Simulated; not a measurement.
**V3Ge: what symmetry allows forces and stress to be**

```xyz
8
Lattice="4.7918 -0.0119 0.0119 -0.0119 5.0786 0.1157 0.0119 0.1157 5.0786" Properties=species:S:1:pos:R:3 pbc="T T T"
V     1.2039    0.0087    2.4960
V     2.3928    3.9099   -0.0182
V     3.5998   -0.0169    2.4823
V     2.4464    1.2358    0.0419
V    -0.0505    2.6331    3.8389
V    -0.0088    2.4574    1.4344
Ge    0.0130    0.0482    0.0888
Ge    2.3829    2.6801    2.6513
```

Computed with DFT PBE, scalar-relativistic, plane waves, PAW.

Plane waves to 420 eV, a k mesh through Γ of 8×6×6 on the computed 8-atom cell and Gaussian smearing (0.10 eV); no spin polarisation.

This distorted cell has space group C2, with 2 operations.

Problem. Without a calculation: in which directions can each atom feel a force?

Solution. A force must be left unchanged by every operation that keeps its atom in place, so it lies in the space that those operations leave fixed. Atoms that the group maps onto each other feel forces of one size.
```tsv
atom	site symmetry	operations at the site	equivalent to atom	allowed force (Cartesian)
V1	2	2	1	along (0.00, 0.71, 0.71)
V2	1	1	2	any direction
V3	2	2	3	along (0.00, 0.71, 0.71)
V4	1	1	4	any direction
V5	1	1	4	any direction
V6	1	1	2	any direction
Ge7	1	1	7	any direction
Ge8	1	1	7	any direction
```

That leaves 11 independent force components of 24, tied by 1 condition that the forces sum to zero, so 10 remain. A relaxation in this cell that keeps the symmetry moves the atoms in these directions alone.

Problem. And the stress tensor?

Solution. It must be invariant under the point group, which leaves 4 independent components: yy = zz. Further linear relations between components hold in this frame.

Problem. Do the computed values obey this?

Solution. Yes. Forces (eV/Å):
```
V1   0.000  0.388  0.388
V2  -0.038 -0.857  0.305
V3   0.000  0.399  0.399
V4  -0.237  0.461  0.276
V5   0.237  0.276  0.461
V6   0.038  0.305 -0.857
Ge7  0.099 -0.304 -0.668
Ge8 -0.099 -0.668 -0.304
```

Stress (GPa, compression positive, xx yy zz yz xz xy): -9.12 -20.18 -20.18 -1.34 -0.08 0.08. The program imposes the same operations on density, forces and stress, so this confirms the analysis and is no independent test of the calculation.

Cost: 1 run of about 1 core-minutes, on Intel Xeon Processor @ 2.70GHz (shared hosts).